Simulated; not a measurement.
Input and command of a calculation (plane waves; scalar-relativistic PAW potentials unless the input names others):

```yaml
crystal:
  lattice:
    - [-2.0234634237, 2.0234634237, 2.8633044441]
    - [2.0234634237, -2.0234634237, 2.8633044441]
    - [2.0234634237, 2.0234634237, -2.8633044441]
  atoms:
    - { symbol: Tl, position: [0.0, 0.0, 0.0] }
    - { symbol: F, position: [0.5, 0.5, 0.0] }
basis:
  ecutwfc: 420
kpoints:
  mp_grid: { grid: [6, 6, 6] }
hamiltonian:
  xc: pbe0
scf:
  occupations: { method: gaussian, width: 0.02 }
  mixing: { algorithm: anderson, beta: 0.005, ndim: 1 }
  max_iter: 100
output:
  forces: true
  eigenvalues: true
  stress: true
```

```bash
dft run input.yaml --threads 2 --pin off --max-ram 5120MiB --backend cpu --events-out ev --progress --plain --runs-dir out
```

Abridged log:
```
Warning: output.stress: scf.convergence.dr2_threshold = 1e-7 eV (the SCF's general default) is looser than the 2e-10 eV advised for a printed stress (1e-10 eV for each atom of the cell: 2). ...
Warning: output.stress: scf.exx.energy_threshold = 1e-6 eV is looser than the 2e-8 eV advised for a stress under a hybrid functional (1e-8 eV for each atom of the cell: 2). ...
Basis set: ecut = 420 eV, 941 PW (Γ), exchange–correlation on 60×60×60 points (8 copies of the dense FFT grid, shifted against one another)
Bands: 14, of which v1, the nominal top of the filled ones, is band 10 counted from 1 (9 counted from 0)
Symmetry: 16 space group operations
k-points: 30 of 216
SCF iter   1: F=—  HF=-12253.134015 eV  |F-HF|=—  |Δ(HF+E_count)|=         —  Δρ=1.61e-3  dr2=1.34e-3  ethr=1.77e-3  ⟨swp⟩=10.0  Hψ=1821  notcnv=0
SCF iter   2: F=—  HF=-12253.134331 eV  |F-HF|=—  |Δ(HF+E_count)|=   3.16e-4  Δρ=1.52e-3  dr2=1.23e-3  ethr=6.68e-6  ⟨swp⟩=4.0  Hψ=1150  notcnv=0  defer=26
SCF iter   3: F=—  HF=-12253.134324 eV  |F-HF|=—  |Δ(HF+E_count)|=   7.59e-6  Δρ=1.48e-3  dr2=1.19e-3  ethr=6.14e-6  ⟨swp⟩=2.7  Hψ=766  notcnv=0  defer=11
SCF iter   4: F=—  HF=-12253.134315 eV  |F-HF|=—  |Δ(HF+E_count)|=   8.72e-6  Δρ=1.46e-3  dr2=1.15e-3  ethr=5.93e-6  ⟨swp⟩=2.3  Hψ=739  notcnv=0  defer=7
SCF iter   5: F=—  HF=-12253.134306 eV  |F-HF|=—  |Δ(HF+E_count)|=   8.62e-6  Δρ=1.43e-3  dr2=1.11e-3  ethr=5.76e-6  ⟨swp⟩=2.2  Hψ=734  notcnv=0  defer=5
SCF iter   6: F=—  HF=-12253.134298 eV  |F-HF|=—  |Δ(HF+E_count)|=   8.31e-6  Δρ=1.40e-3  dr2=1.07e-3  ethr=5.56e-6  ⟨swp⟩=2.1  Hψ=730  notcnv=0  defer=4
SCF iter   7: F=—  HF=-12253.134290 eV  |F-HF|=—  |Δ(HF+E_count)|=   7.97e-6  Δρ=1.37e-3  dr2=1.04e-3  ethr=5.37e-6  ⟨swp⟩=2.0  Hψ=725  notcnv=0  defer=1
SCF iter   8: F=—  HF=-12253.134282 eV  |F-HF|=—  |Δ(HF+E_count)|=   7.64e-6  Δρ=1.35e-3  dr2=1.00e-3  ethr=5.18e-6  ⟨swp⟩=2.0  Hψ=722  notcnv=0
   ...
SCF iter  25: F=—  HF=-12253.381917 eV  |F-HF|=—  |Δ(HF+E_count)|=  8.73e-11  Δρ=1.16e-5  dr2=2.53e-8  ethr=1.28e-10  ⟨swp⟩=2.0  Hψ=720  notcnv=0
SCF iter  26: F=—  HF=-12253.381917 eV  |F-HF|=—  |Δ(HF+E_count)|=  8.37e-11  Δρ=1.15e-5  dr2=2.50e-8  ethr=1.26e-10  ⟨swp⟩=2.0  Hψ=720  notcnv=0
SCF iter  27: F=—  HF=-12253.381917 eV  |F-HF|=—  |Δ(HF+E_count)|=  8.55e-11  Δρ=1.15e-5  dr2=2.47e-8  ethr=1.25e-10  ⟨swp⟩=2.0  Hψ=720  notcnv=0
SCF iter  28: F=—  HF=-12253.381917 eV  |F-HF|=—  |Δ(HF+E_count)|=  8.37e-11  Δρ=1.14e-5  dr2=2.44e-8  ethr=1.24e-10  ⟨swp⟩=2.0  Hψ=720  notcnv=0
SCF iter  29: F=—  HF=-12253.381917 eV  |F-HF|=—  |Δ(HF+E_count)|=  8.19e-11  Δρ=1.13e-5  dr2=2.42e-8  ethr=1.22e-10  ⟨swp⟩=2.0  Hψ=720  notcnv=0
SCF iter  30: F=—  HF=-12253.381917 eV  |F-HF|=—  |Δ(HF+E_count)|=  8.00e-11  Δρ=1.13e-5  dr2=2.39e-8  ethr=1.21e-10  ⟨swp⟩=2.0  Hψ=720  notcnv=0
SCF iter  31: F=—  HF=-12253.381917 eV  |F-HF|=—  |Δ(HF+E_count)|=  8.37e-11  Δρ=1.12e-5  dr2=2.36e-8  ethr=1.19e-10  ⟨swp⟩=2.0  Hψ=720  notcnv=0
SCF iter  32: F=-12253.381917 eV  HF=-12253.381917 eV  |F-HF|=7.85e-9  |Δ(HF+E_count)|=  7.64e-11  Δρ=1.12e-5  dr2=2.34e-8  ethr=1.18e-10  ⟨swp⟩=2.0  Hψ=720  notcnv=0
SCF 26 converged in 32 iterations: F = -12253.381917 eV  dr2 = 2.34e-8
hybrid outer 25: dexx = +9.919e-12 eV, tail = 5.94e-8 eV, Δε = 2.95e-5 eV (about 3.17e-4 eV left of the loop's levels), ΔF = 1.58e-30 eV/Å (tail inf)
hybrid SCF converged: 25 outer / 1128 inner (+27 warm-up), last move |dexx| = 9.92e-12 eV, tail = 5.94e-8 eV
Stability not checked: this state was not tested for a lower state beside it, because the functional holds exact exchange (a hybrid, or Hartree-Fock), whose exchange loop this test does not read (fock_operator; see scf.lower_state_search)
Free energy (F): -12253.381917 eV
Frozen-core exchange: fock
Harris-Foulkes:  -12253.381917 eV  (|F-HF|=7.85e-9)
Internal energy: -12253.381917 eV  (E = F + TS)
E sigma→0 (E₀):  -12253.381917 eV
Fermi energy:    5.267373 eV
--- Forces (eV/Å), atoms counted from 1 ---
  atom   1  Tl     0.00000000     0.00000000     0.00000000
  atom   2  F      0.00000000     0.00000000     0.00000000
--- Stress (GPa, compression-positive) ---
       -1.126581       0.000000       0.000000
        0.000000      -1.126581       0.000000
        0.000000       0.000000      -1.138796
  P = ⅓ Tr σ = -1.1307 GPa (-11.307 kbar)
```

One setting here is unusual or wrong in general: mixing far too weak (scf.mixing: not typed → {"algorithm": "anderson", "beta": 0.005, "ndim": 1}). For this cell it did little harm to the result: the run converged in 1155 SCF iterations (reference: 13) with an energy at zero smearing within 0.01 meV/atom of the reference's, pressure -1.13 GPa, largest force 0.000 eV/Å, gap on the mesh 3.99 eV. A reference run from the same start on usual settings converged with pressure -1.13 GPa, largest force 0.000 eV/Å, gap on the mesh 3.99 eV.

Time: 3.9 min on 2 threads of Arm Neoverse V1 (shared host), peak memory 1.3 GiB.